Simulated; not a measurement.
# MgSe: the effect of functional

Crystal: MgSe.

```
Se Mg
1.0
     0.00000    2.90832    2.90832
     2.90832    0.00000    2.90832
     2.90832    2.90832    0.00000
Se Mg
1 1
Cartesian
  4.3625 4.3625 4.3625
  0.0000 0.0000 0.0000
```

The cell comes from a database or a generator and needn't be the stable form of this composition.

The cell isn't the ideal one: volume scaled by 0.94.

Alike in all runs:

| Quantity | Value |
| --- | --- |
| Program | unnamed code |
| Task | single point |
| Potentials or basis | all-electron LAPW, scalar-relativistic |
| Cutoff | 239 eV (chosen from the basis error) |
| Basis error allowed | 0.001 eV/atom |
| k mesh | 8 × 8 × 8 |
| Occupations | fermi-dirac, width 0.05 eV |
| Spin | no spin polarisation |

| functional | gap on the mesh (eV) | pressure (GPa) |
| --- | --- | --- |
| LDA | 2.67 | 1.6 |
| PBEsol | 2.79 | 3.3 |
| r2SCAN | ? | ? |

Task: What does the run with functional r2SCAN give?

Result: gap on the mesh 3.66 eV; pressure 3.8 GPa.

A k mesh can miss the band edges.

Runs at the PBE level aren't shown here.

Wall-clock times with 2 atoms in the input: PBEsol single point, 11 s; r2SCAN single point, 11 s; LDA single point, 13 s. They ran on one thread of Intel Xeon at 2.7 GHz. Each time covers all that its run computed. The hosts were shared, so the times are rough. The program was a development build.
